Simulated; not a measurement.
Space group I4/mcm (No. 140). a = 6.645 Å, b = 6.645 Å, c = 5.413 Å, α = 90.00°, β = 90.00°, γ = 90.00°
| atom | site | symmetry | x | y | z |
| --- | --- | --- | --- | --- | --- |
| Mn | 4a | 422 | 0.0000 | 0.0000 | 0.7500 |
| Sn | 8h | m.2m | 0.1650 | 0.6650 | 0.5000 |

Equation of state of this MnSn₂ structure (not necessarily the ground state), with shape and atoms relaxed at each volume where symmetry leaves them free. It has no gap at any of these volumes. Theory: DFT PBE, scalar-relativistic, plane waves, PAW.

Settings: cutoff 420 eV, Γ-centred mesh 8×8×8 on the computed 6-atom cell, Gaussian smearing of 0.10 eV; collinear spin.

```tsv
V (Å³/atom)	E − E(largest V) (meV/atom)	P (GPa)
18.721	4.27	5.26
19.319	-9.34	2.22
19.916	-13.24	-0.01
20.514	-9.84	-1.83
21.111	0.00	-3.29
```

Q: Fit a third-order Birch–Murnaghan equation to E(V).

A: V0 = 19.91 Å³/atom, B0 = 68 GPa, B0' = 6.1.

Only parallel moments were tried here.

Cost: 5 runs of about 15 core-minutes in all, on Intel Xeon Platinum 8488C (Sapphire Rapids) (shared hosts).